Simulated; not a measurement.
# TiMo (Cmmm): further runs

One crystal, TiMo, is run at these levels: PBE; tasks: single point, equation of state.

Everything below comes from runs of the program. Logs are shortened: lines on timing, memory, paths and dates and some standing lists are left out, and cuts for length are marked.

## (1) The structure

Symmetry: Cmmm, No. 65, orthorhombic system. Conventional cell: a = 3.187 Å, b = 4.721 Å, c = 4.251 Å, α = 90.00°, β = 90.00°, γ = 90.00°. Mo (site symmetry mmm) is surrounded by 4 Ti at 2.66 Å and 4 Mo at 2.85 Å. Around Ti (site symmetry mmm) lie 4 Mo at 2.66 Å and 4 Ti at 2.85 Å.

The cell comes from a database or a generator and needn't be the stable form of this composition.

## (2) Single point, PBE, 15.03 Å³/atom (volume scaled by 0.94)

input.yaml reads:

```yaml
crystal:
  lattice:
    - [1.5610409944, -2.3122374295, 0.0]
    - [1.5610409944, 2.3122374295, 0.0]
    - [0.0, 0.0, 4.1639477367]
  atoms:
    - { symbol: Mo, position: [0.0, 0.0, 0.0] }
    - { symbol: Ti, position: [0.5, 0.5, 0.5] }
hamiltonian:
  xc: pbe
  pseudopotentials: { kind: paw }
kpoints:
  mp_grid: { grid: [10, 10, 6] }
scf:
  occupations: { method: fermi_dirac, width: 0.05 }
output:
  forces: true
  stress: true
  eigenvalues: true
```

Potentials or basis: built-in PAW.

Command:

```console
> dft run input.yaml --threads 2 --pin off --max-ram 5632MiB --backend cpu --events-out ev --progress --plain --runs-dir out
```

Standard output:

```text
Warning: RAYON_NUM_THREADS=2 ignored (pool sized by the plan → 2); use --threads N
Engine: dft, x86_64-unknown-linux-gnu
Pseudopotentials: kind: paw
Pseudopotential: Mo, paw, valence charge 14, recommended cutoff 420 eV (normal), Mo.paw
Pseudopotential: Ti, paw, valence charge 12, recommended cutoff 420 eV (normal), Ti.paw
Functional definition: PBE
  parameter kappa = 0.804
  parameter beta = 0.06672455060314922
  exchange = pbe_x(kappa = kappa, mu = beta*pi^2/3)
  correlation = pbe_c(beta = beta)
Crystal: 2 atoms, lattice volume = 30.060 Å³
Basis set: ecut = 420 eV, 599 PW (Γ), exchange–correlation on 40×40×60 points (8 copies of the dense FFT grid, shifted against one another)
Bands: 17, of which v1, the nominal top of the filled ones, is band 13 counted from 1 (12 counted from 0)
Symmetry: 8 space group operations
Space group: Cmmm (ITA 65), of the structure as read, at distance tolerance 3.1e-5 Å
k-points: 124 of 600
Non-local potential: Mo, projectors of the file, l = 0: 3, l = 1: 2, l = 2: 2, l = 3: 1
Non-local potential: Ti, projectors of the file, l = 0: 3, l = 1: 2, l = 2: 3, l = 3: 1
PAW form: soft (Blöchl's): semilocal exchange-correlation on the pseudo side does not see the compensation charge
PAW one-centre angular grid: Mo, 590 points (default); XC on 64 Gauss nodes
PAW one-centre angular grid: Ti, 590 points (default); XC on 64 Gauss nodes
Initial density: superposition of atomic densities (neutral atoms: chi_scale 0, normalization atom), corrected by the library's trained network
Initial wavefunctions: pseudopotential atomic-orbital guess
Functional: x = pbe(κ = 0.804, μ = 0.2195149727645171), c = pbe(β = 0.06672455060314922)
SCF iter   1: F=—  HF=-7455.791971 eV  |F-HF|=—  |Δ(HF+E_count)|=         —  Δρ=6.85e-3  dr2=2.95e-2  ethr=1.77e-3  ⟨swp⟩=5.0  Hψ=8894  notcnv=0
preconditioner: auto → none  [metal: Δε(μ)=0.026 eV  Ē_g=4.239 eV  σ=0.050 eV  W_gap=0.13  n_scr=6 (ndim 8)  ℏωp=21.4 eV  f_vac=0.000  D(μ)=1.85/eV (n_scr^D=22)  sad-step TF]
SCF iter   2: F=—  HF=-7455.791012 eV  |F-HF|=—  |Δ(HF+E_count)|=   9.58e-4  Δρ=5.65e-3  dr2=2.34e-2  ethr=1.14e-4  ⟨swp⟩=1.4  Hψ=3153  notcnv=0  defer=1
SCF iter   3: F=—  HF=-7455.788758 eV  |F-HF|=—  |Δ(HF+E_count)|=   2.25e-3  Δρ=9.91e-4  dr2=5.06e-4  ethr=8.98e-5  ⟨swp⟩=1.9  Hψ=2536  notcnv=0  defer=1
SCF iter   4: F=—  HF=-7455.788679 eV  |F-HF|=—  |Δ(HF+E_count)|=   7.87e-5  Δρ=2.32e-4  dr2=2.07e-5  ethr=1.95e-6  ⟨swp⟩=2.0  Hψ=2710  notcnv=0  defer=1
SCF iter   5: F=—  HF=-7455.788665 eV  |F-HF|=—  |Δ(HF+E_count)|=   1.43e-5  Δρ=7.35e-5  dr2=1.65e-6  ethr=7.98e-8  ⟨swp⟩=2.1  Hψ=2750  notcnv=0
SCF iter   6: F=-7455.788665 eV  HF=-7455.788665 eV  |F-HF|=5.09e-9  |Δ(HF+E_count)|=   2.08e-7  Δρ=1.17e-5  dr2=2.51e-8  ethr=3.85e-10  ⟨swp⟩=3.1  Hψ=8071  notcnv=0
the search or the solves at the SCF's close seem to have found levels that the self-consistency loop had missed (the run counts 3). By its estimate they hold under 1e-12 electrons; where the run keeps them, the occupations were computed again with them
SCF 1 converged in 6 iterations: F = -7455.788665 eV  dr2 = 2.51e-8
SCF converged after 6 iterations
Free energy (F): -7455.788665 eV
Harris-Foulkes:  -7455.788665 eV  (|F-HF|=5.09e-9)
Internal energy: -7455.772740 eV  (E = F + TS)
E sigma→0 (E₀):  -7455.780702 eV
Entropy (-TS):   -0.015925 eV (-7.963 meV/atom)
Fermi energy:    18.470698 eV
--- Per-component energies (eV) ---
  E_band       = -173.558261
  E_kinetic    = 719.914480
  E_local      = -1508.789913  (includes V_loc(G=0)·N_el)
  E_nonlocal   = 152.257538
  E_hartree    = 566.641897
  E_xc         = -282.917215
  E_vxc        = -353.628372  (∫ρ·V_xc dr)
  E_paw        = -4249.982179  (= ΣΔE_a)
  E_vpaw       = -316.599556  (= ΣTr[D̂ρ^β])
  E_aug_tail   = 0.000180  (compensation charges beyond the density's cutoff)
  E_ewald      = -2852.897528
  E_smearing   = -0.015925  (= −TS)
  E_closure    = 0.000000  (closes the sum)
  Σ components = -7455.788665   (vs F -7455.788665, Δ=0.00e0)
--- Forces (eV/Å), atoms counted from 1 ---
  atom   1  Mo    -0.00000000     0.00000000     0.00000000
  atom   2  Ti     0.00000000     0.00000000     0.00000000
  max |Σ_I F_I| component: 5.92e-30 eV/Å
--- Stress (GPa, compression-positive) ---
       12.052656       0.000000       0.000000
        0.000000      10.140185       0.000000
        0.000000       0.000000      13.235924
  P = ⅓ Tr σ = 11.8096 GPa (118.096 kbar)
--- Band table (eV; the first three rows and the last of 124) ---
  k-point 0: bands = ["-41.7942", "-37.7245", "-16.1899", "-15.5521", "-15.3408", "-13.7326", "-13.7230", "-13.6662", "12.0498", "14.3956", "16.5676", "17.9399", "18.4282", "19.5968", "20.9919", "21.0305", "21.5001"]
  k-point 1: bands = ["-41.7926", "-37.7275", "-16.1338", "-15.5409", "-15.3406", "-13.7941", "-13.7476", "-13.6662", "12.3698", "14.5208", "16.6682", "18.2416", "18.5415", "19.4192", "20.3007", "20.9335", "21.2148"]
  k-point 2: bands = ["-41.7894", "-37.7335", "-16.0106", "-15.5180", "-15.3402", "-13.9469", "-13.7779", "-13.6661", "13.2027", "14.7321", "16.9127", "18.6189", "19.0262", "19.1043", "19.2126", "20.3554", "20.8214"]
  k-point 123: bands = ["-41.6094", "-37.6005", "-16.3643", "-15.8784", "-15.7599", "-14.3513", "-14.0394", "-13.9050", "14.9743", "15.5198", "16.7778", "17.2423", "18.5501", "19.6966", "19.8011", "20.5261", "22.7748"]
```

It took 1.5 s on 2 threads of Intel Xeon Platinum 8488C (Sapphire Rapids), shared host; peak memory 0.43 GiB.

What came out:

| Item | Value |
| --- | --- |
| Free energy | -7455.7887 eV |
| Pressure | 11.8 GPa |
| Band gap on the k mesh | none (metal or under the smearing width) |

## (3) Single point, PBE, 15.35 Å³/atom (volume scaled by 0.96)

input.yaml, as its differences from that of step 2:

```diff
@@ -2,5 +2,5 @@
   lattice:
-    - [1.5610409944, -2.3122374295, 0.0]
-    - [1.5610409944, 2.3122374295, 0.0]
-    - [0.0, 0.0, 4.1639477367]
+    - [1.5720346031, -2.3285213281, 0.0]
+    - [1.5720346031, 2.3285213281, 0.0]
+    - [0.0, 0.0, 4.1932722785]
   atoms:
@@ -19 +19,5 @@
   eigenvalues: true
+  write_density: true
+  write_potential: true
+  elf: true
+  volumetric_format: npy
```

Potentials or basis: built-in PAW.

Command:

```console
> dft run input.yaml --threads 2 --pin off --max-ram 5632MiB --backend cpu --events-out ev --progress --plain --runs-dir out
```

Wall time 1.6 s (2 threads of Intel Xeon Platinum 8488C (Sapphire Rapids), shared host); peak memory 0.43 GiB.

Results (log left out):

| Property | Result |
| --- | --- |
| Free energy | -7455.8268 eV |
| Pressure | 7.4 GPa |
| Band gap on the k mesh | none (metal or under the smearing width) |

## (4) Single point, PBE, 15.67 Å³/atom (volume scaled by 0.98)

input.yaml, as its differences from that of step 3:

```diff
@@ -2,5 +2,5 @@
   lattice:
-    - [1.5720346031, -2.3285213281, 0.0]
-    - [1.5720346031, 2.3285213281, 0.0]
-    - [0.0, 0.0, 4.1932722785]
+    - [1.5828765636, -2.3445806034, 0.0]
+    - [1.5828765636, 2.3445806034, 0.0]
+    - [0.0, 0.0, 4.2221923116]
   atoms:
```

Command:

```console
> dft run input.yaml --threads 2 --pin off --max-ram 5632MiB --backend cpu --events-out ev --progress --plain --runs-dir out
```

It took 1.6 s on 2 threads of Intel Xeon Platinum 8488C (Sapphire Rapids), shared host; peak memory 0.43 GiB.

The run converged. Its results:

```yaml
Free_energy: -7455.8482 eV
Pressure: 3.4 GPa
Band_gap_on_the_k_mesh: none (metal or under the smearing width)
```

## (5) Single point, PBE, 15.99 Å³/atom

input.yaml reads:

```yaml
crystal:
  lattice:
    - [1.593572, -2.3604228448, 0.0]
    - [1.593572, 2.3604228448, 0.0]
    - [0.0, 0.0, 4.2507215034]
  atoms:
    - { symbol: Mo, position: [0.0, 0.0, 0.0] }
    - { symbol: Ti, position: [0.5, 0.5, 0.5] }
hamiltonian:
  xc: pbe
  pseudopotentials: { kind: paw }
kpoints:
  mp_grid: { grid: [10, 10, 6] }
scf:
  occupations: { method: fermi_dirac, width: 0.05 }
output:
  forces: true
  stress: true
  eigenvalues: true
```

Command:

```console
> dft run input.yaml --threads 2 --pin off --max-ram 5632MiB --backend cpu --events-out ev --progress --plain --runs-dir out
```

Wall time 1.6 s (2 threads of Intel Xeon Platinum 8488C (Sapphire Rapids), shared host); peak memory 0.4 GiB.

The run converged. Its results:

```yaml
Free_energy: -7455.8542 eV
Pressure: -0.3 GPa
Band_gap_on_the_k_mesh: none (metal or under the smearing width)
```

## (6) Single point, PBE, 16.31 Å³/atom (volume scaled by 1.02)

input.yaml, as its differences from that of step 5:

```diff
@@ -2,5 +2,5 @@
   lattice:
-    - [1.593572, -2.3604228448, 0.0]
-    - [1.593572, 2.3604228448, 0.0]
-    - [0.0, 0.0, 4.2507215034]
+    - [1.6041257645, -2.3760552397, 0.0]
+    - [1.6041257645, 2.3760552397, 0.0]
+    - [0.0, 0.0, 4.2788727973]
   atoms:
```

Potentials or basis: built-in PAW.

Command:

```console
> dft run input.yaml --threads 2 --pin off --max-ram 5632MiB --backend cpu --events-out ev --progress --plain --runs-dir out
```

Wall time 1.6 s (2 threads of Intel Xeon Platinum 8488C (Sapphire Rapids), shared host); peak memory 0.43 GiB.

The run converged. Its results:

```yaml
Free_energy: -7455.8464 eV
Pressure: -3.6 GPa
Band_gap_on_the_k_mesh: none (metal or under the smearing width)
```

## (7) Single point, PBE, 16.63 Å³/atom (volume scaled by 1.04)

input.yaml, as its differences from that of step 6:

```diff
@@ -2,5 +2,5 @@
   lattice:
-    - [1.6041257645, -2.3760552397, 0.0]
-    - [1.6041257645, 2.3760552397, 0.0]
-    - [0.0, 0.0, 4.2788727973]
+    - [1.6145424575, -2.3914846022, 0.0]
+    - [1.6145424575, 2.3914846022, 0.0]
+    - [0.0, 0.0, 4.3066584642]
   atoms:
@@ -19 +19,5 @@
   eigenvalues: true
+  write_density: true
+  write_potential: true
+  elf: true
+  volumetric_format: npy
```

Command:

```console
> dft run input.yaml --threads 2 --pin off --max-ram 5632MiB --backend cpu --events-out ev --progress --plain --runs-dir out
```

It took 1.6 s on 2 threads of Intel Xeon Platinum 8488C (Sapphire Rapids), shared host; peak memory 0.43 GiB.

It converged, with:

- Free energy: -7455.8260 eV
- Pressure: -6.6 GPa
- Band gap on the k mesh: none (metal or under the smearing width)

## (8) Single point, PBE, 16.95 Å³/atom (volume scaled by 1.06)

input.yaml reads:

```yaml
crystal:
  lattice:
    - [1.6248264447, -2.4067173989, 0.0]
    - [1.6248264447, 2.4067173989, 0.0]
    - [0.0, 0.0, 4.3340901494]
  atoms:
    - { symbol: Mo, position: [0.0, 0.0, 0.0] }
    - { symbol: Ti, position: [0.5, 0.5, 0.5] }
hamiltonian:
  xc: pbe
  pseudopotentials: { kind: paw }
kpoints:
  mp_grid: { grid: [10, 10, 6] }
scf:
  occupations: { method: fermi_dirac, width: 0.05 }
output:
  forces: true
  stress: true
  eigenvalues: true
```

Command:

```console
> dft run input.yaml --threads 2 --pin off --max-ram 5632MiB --backend cpu --events-out ev --progress --plain --runs-dir out
```

Run time: 1.6 s. Hardware: 2 threads of Intel Xeon Platinum 8488C (Sapphire Rapids), shared host; peak memory 0.43 GiB.

It converged, with:

```
Free energy            : -7455.7942 eV
Pressure               : -9.3 GPa
Band gap on the k mesh : none (metal or under the smearing width)
```

## (9) Equation of state, PBE

Potentials or basis: built-in PAW.

This step only gathers the single runs of the series.

Results:

```yaml
Equilibrium_volume: 15.96 Å³/atom
Bulk_modulus_at_fixed_shape_and_positions: 175 GPa
Pressure_derivative_of_the_bulk_modulus: 3.8
```

Energy against volume, from the lowest point:
```
volume (Å³/atom)  energy (meV/atom)
          15.030              32.78
          15.350              13.70
          15.669               3.03
          15.989               0.00
          16.309               3.90
          16.629              14.11
          16.948              30.03
```

Caveat: the cell was scaled at fixed shape and fractional positions, which overstates the stiffness of a crystal with free parameters, most of all of layers and chains.
